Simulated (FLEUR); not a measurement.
# TiRh (Pm-3m) in FLEUR: a series of runs

One crystal, TiRh, is run at these levels: PBE; tasks: equation of state.

Program: FLEUR MaX-R8.1 (later development tree). These are calculated values, not measurements. Logs are shortened: lines on timing, memory, paths and dates and some standing lists are left out, and cuts for length are marked.

### Step 1. The structure

Symmetry: Pm-3m, No. 221, cubic system. Conventional cell: a = 3.115 Å, b = 3.115 Å, c = 3.115 Å, α = 90.00°, β = 90.00°, γ = 90.00°. Rh (site symmetry m-3m) is surrounded by 8 Ti at 2.70 Å. Ti (site symmetry m-3m) is surrounded by 8 Rh at 2.70 Å.

The cell comes from a database or a generator and needn't be the stable form of this composition.

### Step 2. Equation of state, PBE, 14.21 Å³/atom (volume scaled by 0.94)

inp.xml

```xml
<?xml version="1.0" encoding="UTF-8" standalone="no"?>
<fleurInput fleurInputVersion="0.39">
   <comment>
      TiRh                                                                                                
   </comment>
   <calculationSetup>
      <cutoffs Kmax="4.67" Gmax="14.5" GmaxXC="14.5" numbands="0"/>
      <scfLoop itmax="60" minDistance="0.00001" maxIterBroyd="15" imix="Anderson" alpha="0.05" precondParam="0.0" spinf="2.0" sdNocoIR="T"/>
      <coreElectrons ctail="T" frcor="F" kcrel="0" coretail_lmax="0"/>
      <xcFunctional name="pbe" relativisticCorrections="F"/>
      <magnetism jspins="1"/>
      <soc l_soc="F" theta="0.0" phi="0.0" spav="F"/>
      <expertModes spex="0" secvar="F"/>
      <geometryOptimization l_f="F" forcealpha="1.0" forcemix="BFGS" epsdisp="0.0005" epsforce="0.0002"/>
      <ldaU l_linMix="F" mixParam="0.05" spinf="1.0"/>
   </calculationSetup>
   <cell>
      <bzIntegration valenceElectrons="29.0" mode="hist" fermiSmearingEnergy="0.00183747">
         <kPointListSelection listName="default-1"/>
         <!-- k-points included here -->
         <xi:include xmlns:xi="http://www.w3.org/2001/XInclude" href="kpts.xml"> </xi:include>
      </bzIntegration>
      <!-- symmetry operations included here -->
      <xi:include xmlns:xi="http://www.w3.org/2001/XInclude" href="sym.xml"> </xi:include>
      <bulkLattice scale="0.9795861087">
         <bravaisMatrix>
            <row-1>    5.8868786028061688     0.0000000000000000     0.0000000000000000</row-1>
            <row-2>    0.0000000000000000     5.8868786028061688     0.0000000000000000</row-2>
            <row-3>    0.0000000000000000     0.0000000000000000     5.8868786028061688</row-3>
         </bravaisMatrix>
      </bulkLattice>
   </cell>
   <atomSpecies>
      <species name="Rhodium (Rh)" element="Rh" atomicNumber="45">
         <mtSphere radius="2.48" gridPoints="843" logIncrement="0.015"/>
         <atomicCutoffs lmax="10" lnonsphr="8"/>
         <electronConfig flipSpins="F">
            <coreConfig>(1s1/2) (2s1/2) (2p1/2) (2p3/2) (3s1/2) (3p1/2) (3p3/2) (3d3/2) (3d5/2)</coreConfig>
            <valenceConfig>(4s1/2) (4p1/2) (4p3/2) (5s1/2) (4d3/2) (4d5/2)</valenceConfig>
            <stateOccupation state="(5s1/2)" spinUp="0.500000" spinDown="0.500000"/>
            <stateOccupation state="(4d3/2)" spinUp="1.600000" spinDown="1.600000"/>
            <stateOccupation state="(4d5/2)" spinUp="2.400000" spinDown="2.400000"/>
         </electronConfig>
         <energyParameters s="5" p="5" d="4" f="4"/>
         <lo type="SCLO" l="0" n="4" eDeriv="0"/>
         <lo type="SCLO" l="1" n="4" eDeriv="0"/>
         <lo type="SCLO" l="1" n="4" eDeriv="1"/>
         <lo type="SCLO" l="2" n="4" eDeriv="2"/>
         <lo type="SCLO" l="3" n="4" eDeriv="2"/>
      </species>
      <species name="Titanium (Ti)" element="Ti" atomicNumber="22">
         <mtSphere radius="2.1" gridPoints="717" logIncrement="0.017"/>
         <atomicCutoffs lmax="9" lnonsphr="7"/>
         <electronConfig flipSpins="F">
            <coreConfig>(1s1/2) (2s1/2) (2p1/2) (2p3/2)</coreConfig>
            <valenceConfig>(3s1/2) (3p1/2) (3p3/2) (4s1/2) (3d3/2) (3d5/2)</valenceConfig>
            <stateOccupation state="(3d3/2)" spinUp="0.400000" spinDown="0.400000"/>
            <stateOccupation state="(3d5/2)" spinUp="0.600000" spinDown="0.600000"/>
         </electronConfig>
         <energyParameters s="4" p="4" d="3" f="4"/>
         <lo type="SCLO" l="0" n="3" eDeriv="0"/>
         <lo type="SCLO" l="1" n="3" eDeriv="0"/>
         <lo type="SCLO" l="1" n="3" eDeriv="1"/>
         <lo type="SCLO" l="2" n="3" eDeriv="2"/>
         <lo type="SCLO" l="3" n="4" eDeriv="2"/>
      </species>
   </atomSpecies>
   <atomGroups>
      <atomGroup species="Rhodium (Rh)">
         <relPos label="                   1">.0000000000 .0000000000 .0000000000</relPos>
         <force calculate="T" relaxXYZ="TTT"/>
      </atomGroup>
      <atomGroup species="Titanium (Ti)">
         <relPos label="                   2">1.000/2.000 1.000/2.000 1.000/2.000</relPos>
         <force calculate="T" relaxXYZ="TTT"/>
      </atomGroup>
   </atomGroups>
   <output dos="F" band="F" slice="F">
      <checks vchk="F" cdinf="F"/>
      <bandDOS minEnergy="-.5*Htr" maxEnergy="0.5*Htr" sigma="0.015" storeEVData="T"/>
      <vacuumDOS vacdos="F" integ="F" star="F" nstars="0" locx1="0.0" locy1="0.0" locx2="0.0" locy2="0.0" nstm="0" tworkf="0.0"/>
      <unfoldingBand unfoldBand="F" supercellX="1" supercellY="1" supercellZ="1"/>
      <plotting iplot="0" polar="F">
         <plot TwoD="T" vec1="  1.0  0.0  0.0" vec2="  0.0  1.0  0.0" vec3="  0.0  0.0  1.0" zero="  0.0  0.0  0.0" file="plot"/>
      </plotting>
      <chargeDensitySlicing numkpt="0" minEigenval="0.0" maxEigenval="0.0" nnne="0" pallst="F"/>
      <specialOutput eonly="F"/>
      <moessbauerParams electricFieldGradient="T" isomerShift="T" coreHyperfine="T" valenceHyperfine="T"/>
      <magneticCircularDichroism mcd="F" energyLo="-10.0" energyUp="0.0"/>
   </output>
  <!-- We include the file relax.xml here to enable relaxations (see documentation) -->
  <xi:include xmlns:xi="http://www.w3.org/2001/XInclude" href="relax.xml"> <xi:fallback/> </xi:include>
</fleurInput>
```

Potentials or basis: all-electron, FLAPW.

Run with:

```
> inpgen -f crystal.txt -profile fastHighL
> # inp.xml edited to the form shown
> fleur_MPI
```

Output:

```text
Welcome to FLEUR        (www.flapw.de)
      MaX-Release 8.1          (www.max-centre.eu)

 ========== k-point set info ==========
 Selected k-point list: default-1
 k-point list type: mesh
 9 x 9 x 9
 Number of k points: 35

 ------------Calculation Setup---------------------------
 Number of MPI-tasks      :            1
 Number of PE/node        :            1
 Number of OMP-threads    :            1
 Most efficient MPI parallelization for:
           1           5           7          35
 Additional eigenvalue parallelization possible
 Number of basis functions:          411
 Approximate size of matrices (H+S) per k-point:         0.003 GB
 --------------------------------------------------------
 Iteration:     1   Distance:      20.94788412 me/bohr^3
 Iteration:     2   Distance:      13.99004136 me/bohr^3
 Iteration:     3   Distance:       8.41006750 me/bohr^3
 Iteration:     4   Distance:       5.19656654 me/bohr^3
 Iteration:     5   Distance:       6.82101897 me/bohr^3
 Iteration:     6   Distance:       2.12476089 me/bohr^3
 Iteration:     7   Distance:       0.82638061 me/bohr^3
 Iteration:     8   Distance:       0.73072509 me/bohr^3
 Iteration:     9   Distance:       0.10271943 me/bohr^3
 Iteration:    10   Distance:       0.05512442 me/bohr^3
 Iteration:    11   Distance:       0.02648768 me/bohr^3
 Iteration:    12   Distance:       0.00821032 me/bohr^3
 Iteration:    13   Distance:       0.00175722 me/bohr^3
 Iteration:    14   Distance:       0.00041157 me/bohr^3
 Iteration:    15   Distance:       0.00026749 me/bohr^3
 Iteration:    16   Distance:       0.00016072 me/bohr^3
 Iteration:    17   Distance:       0.00009299 me/bohr^3
 Iteration:    18   Distance:       0.00003189 me/bohr^3
 Iteration:    19   Distance:       0.00001010 me/bohr^3
 Iteration:    20   Distance:       0.00000606 me/bohr^3

 ********************************************************************
 Run finished successfully
 Stop message:
   all done
 ********************************************************************
```

It took 44 s on 1 thread of Arm Neoverse V1, shared host; peak memory 0.07 GiB.

Results:

- Free energy: -153448.8292 eV
- Band gap on the k mesh: none (metal or under the smearing width)
- Valence electrons inside the program's atomic spheres: Rh 15.95; Ti 9.75 (radii Rh 2.48, Ti 2.1 bohr)

### Step 3. Equation of state, PBE, 14.51 Å³/atom (volume scaled by 0.96)

inp.xml: that of step 2 with these lines changed.

```diff
@@ -24,3 +24,3 @@
       <xi:include xmlns:xi="http://www.w3.org/2001/XInclude" href="sym.xml"> </xi:include>
-      <bulkLattice scale="0.9795861087">
+      <bulkLattice scale="0.9864848297">
          <bravaisMatrix>
```

Potentials or basis: all-electron, FLAPW.

Run with:

```
> inpgen -f crystal.txt -profile fastHighL
> # inp.xml edited to the form shown
> fleur_MPI
```

Wall time 44 s (1 thread of Arm Neoverse V1, shared host); peak memory 0.07 GiB.

It converged, with:

| Property | Result |
| --- | --- |
| Free energy | -153448.8659 eV |
| Band gap on the k mesh | none (metal or under the smearing width) |
| Valence electrons inside the program's atomic spheres | Rh 15.91; Ti 9.73 (radii Rh 2.48, Ti 2.1 bohr) |

### Step 4. Equation of state, PBE, 14.81 Å³/atom (volume scaled by 0.98)

inp.xml: that of step 3 with these lines changed.

```diff
@@ -24,3 +24,3 @@
       <xi:include xmlns:xi="http://www.w3.org/2001/XInclude" href="sym.xml"> </xi:include>
-      <bulkLattice scale="0.9864848297">
+      <bulkLattice scale="0.9932883884">
          <bravaisMatrix>
```

Run with:

```
> inpgen -f crystal.txt -profile fastHighL
> # inp.xml edited to the form shown
> fleur_MPI
```

Wall time 42 s (1 thread of Arm Neoverse V1, shared host); peak memory 0.07 GiB.

Results (log left out):

| Quantity | Value |
| --- | --- |
| Free energy | -153448.8853 eV |
| Band gap on the k mesh | none (metal or under the smearing width) |
| Valence electrons inside the program's atomic spheres | Rh 15.88; Ti 9.71 (radii Rh 2.48, Ti 2.1 bohr) |

### Step 5. Equation of state, PBE, 15.12 Å³/atom

inp.xml: that of step 4 with these lines changed.

```diff
@@ -24,3 +24,3 @@
       <xi:include xmlns:xi="http://www.w3.org/2001/XInclude" href="sym.xml"> </xi:include>
-      <bulkLattice scale="0.9932883884">
+      <bulkLattice scale="1.0000000000">
          <bravaisMatrix>
```

Run with:

```
> inpgen -f crystal.txt -profile fastHighL
> # inp.xml edited to the form shown
> fleur_MPI
```

It took 46 s on 1 thread of Arm Neoverse V1, shared host; peak memory 0.07 GiB.

Results (log left out):

| Property | Result |
| --- | --- |
| Free energy | -153448.8893 eV |
| Band gap on the k mesh | none (metal or under the smearing width) |
| Valence electrons inside the program's atomic spheres | Rh 15.84; Ti 9.69 (radii Rh 2.48, Ti 2.1 bohr) |

### Step 6. Equation of state, PBE, 15.42 Å³/atom (volume scaled by 1.02)

inp.xml: that of step 5 with these lines changed.

```diff
@@ -24,3 +24,3 @@
       <xi:include xmlns:xi="http://www.w3.org/2001/XInclude" href="sym.xml"> </xi:include>
-      <bulkLattice scale="1.0000000000">
+      <bulkLattice scale="1.0066227096">
          <bravaisMatrix>
```

Potentials or basis: all-electron, FLAPW.

Run with:

```
> inpgen -f crystal.txt -profile fastHighL
> # inp.xml edited to the form shown
> fleur_MPI
```

Run time: 51 s. Hardware: 1 thread of Arm Neoverse V1, shared host; peak memory 0.07 GiB.

The run converged. Its results:

* Free energy: -153448.8793 eV
* Band gap on the k mesh: none (metal or under the smearing width)
* Valence electrons inside the program's atomic spheres: Rh 15.82; Ti 9.67 (radii Rh 2.48, Ti 2.1 bohr)

### Step 7. Equation of state, PBE, 15.72 Å³/atom (volume scaled by 1.04)

inp.xml: that of step 6 with these lines changed.

```diff
@@ -24,3 +24,3 @@
       <xi:include xmlns:xi="http://www.w3.org/2001/XInclude" href="sym.xml"> </xi:include>
-      <bulkLattice scale="1.0066227096">
+      <bulkLattice scale="1.0131594038">
          <bravaisMatrix>
```

Run with:

```
> inpgen -f crystal.txt -profile fastHighL
> # inp.xml edited to the form shown
> fleur_MPI
```

Wall time 48 s (1 thread of Arm Neoverse V1, shared host); peak memory 0.07 GiB.

It converged, with:

| Quantity | Value |
| --- | --- |
| Free energy | -153448.8568 eV |
| Band gap on the k mesh | none (metal or under the smearing width) |
| Valence electrons inside the program's atomic spheres | Rh 15.79; Ti 9.65 (radii Rh 2.48, Ti 2.1 bohr) |

### Step 8. Equation of state, PBE, 16.02 Å³/atom (volume scaled by 1.06)

inp.xml: that of step 7 with these lines changed.

```diff
@@ -24,3 +24,3 @@
       <xi:include xmlns:xi="http://www.w3.org/2001/XInclude" href="sym.xml"> </xi:include>
-      <bulkLattice scale="1.0131594038">
+      <bulkLattice scale="1.0196128224">
          <bravaisMatrix>
```

Run with:

```
> inpgen -f crystal.txt -profile fastHighL
> # inp.xml edited to the form shown
> fleur_MPI
```

Wall time 49 s (1 thread of Arm Neoverse V1, shared host); peak memory 0.07 GiB.

Results (log left out):

```yaml
Free_energy: -153448.8233 eV
Band_gap_on_the_k_mesh: none (metal or under the smearing width)
Valence_electrons_inside_the_program's_atomic_spheres: Rh 15.76; Ti 9.64 (radii Rh 2.48, Ti 2.1 bohr)
```

### Step 9. Equation of state, PBE

Potentials or basis: all-electron, FLAPW.

No new run: the results of the series are fitted here.

What came out:

| Property | Result |
| --- | --- |
| Equilibrium volume | 15.05 Å³/atom |
| Bulk modulus | 188 GPa |
| Pressure derivative of the bulk modulus | 4.4 |

Energy against volume, from the lowest point:
| volume (Å³/atom) | energy (meV/atom) |
| --- | --- |
| 14.209 | 30.02 |
| 14.511 | 11.67 |
| 14.813 | 1.97 |
| 15.116 | 0.00 |
| 15.418 | 4.99 |
| 15.720 | 16.21 |
| 16.023 | 33.00 |
